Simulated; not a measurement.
## Sb: the effect of functional

Sb:

```
Sb
1.0
     3.05866    0.00000    0.00000
     0.00000    4.25877    0.00000
    -0.03812    0.00000    4.31591
Sb
2
Cartesian
  0.0256 1.0647 1.0409
  2.9949 3.1941 3.2751
```

This isn't the form of Sb at room conditions, which is rhombohedral.

The cell isn't the ideal one: volume scaled by 0.94.

Alike in all runs:

| Item | Value |
| --- | --- |
| Program | unnamed code |
| Task | single point |
| Potentials or basis | all-electron LAPW, scalar-relativistic |
| Cutoff | 216 eV (chosen from the basis error) |
| Basis error allowed | 0.001 eV/atom |
| k mesh | 9 × 6 × 6 |
| Occupations | fermi-dirac, width 0.05 eV |
| Spin | no spin polarisation |

| functional | pressure (GPa) | largest force (eV/Å) |
| --- | --- | --- |
| LDA | ? | ? |
| PBEsol | 1.4 | 0.14 |
| r2SCAN | 3.1 | 0.13 |

Question: What does the run with functional LDA give?

Answer: Pressure 0.2 GPa; largest force 0.11 eV/Å.

Wall time of the runs with 2 atoms in the input: r2SCAN single point, 34 s; PBEsol single point, 34 s; LDA single point, 39 s. They ran on one thread of Intel Xeon at 2.7 GHz. The times give a sense of scale, and aren't a controlled comparison. The hosts were shared with other jobs. The program was a development build.
